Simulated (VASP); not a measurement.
Crystal: Si.

```
CELL_PARAMETERS angstrom
0.00000 2.72185 2.72185
2.72185 0.00000 2.72185
2.72185 2.72185 0.00000
ATOMIC_POSITIONS crystal
Si 0.50000 0.50000 0.50000
Si 0.75000 0.75000 0.75000
```

```yaml
Program: VASP 6.6.1
Task: relaxation of cell and atoms
Functional: LDA
Potentials_or_basis: VASP PAW LDA potentials, release 64 (Si)
Cutoff: 600 eV
k_mesh: 8 × 8 × 8
Occupations: fermi-dirac, width 0.05 eV
Spin: no spin polarisation
```

At the start: pressure -2.1 GPa; volume 20.16 Å³/atom.

How do energy, volume and symmetry change on relaxing?

Over 3 steps the energy falls by 3.0 meV/atom and the volume is 19.72 Å³/atom (-2.2 %); space group Fd-3m (No. 227, to 0.05 Å).

Step by step:
```
step  energy change (eV)  largest force (eV/Å)  pressure (GPa)  volume (Å³)
   1              0.0000                0.0000           -2.07        40.33
   2             -0.0030                0.0000            1.55        38.83
   3             -0.0059                0.0000            0.00        39.44
```

Final structure:
```
Si
1.0
     0.00000    2.70158    2.70158
     2.70158    0.00000    2.70158
     2.70158    2.70158    0.00000
Si
2
Direct
  0.50000 0.50000 0.50000
  0.75000 0.75000 0.75000
```

Run time: the LDA cell relaxation behind this (2 atoms in its input) needed 14 s of wall time on one MPI rank of Intel Xeon Platinum 8488C (Sapphire Rapids). Launch command: `mpirun -np 1 vasp_std > vasp.out`. The host was shared with other jobs.
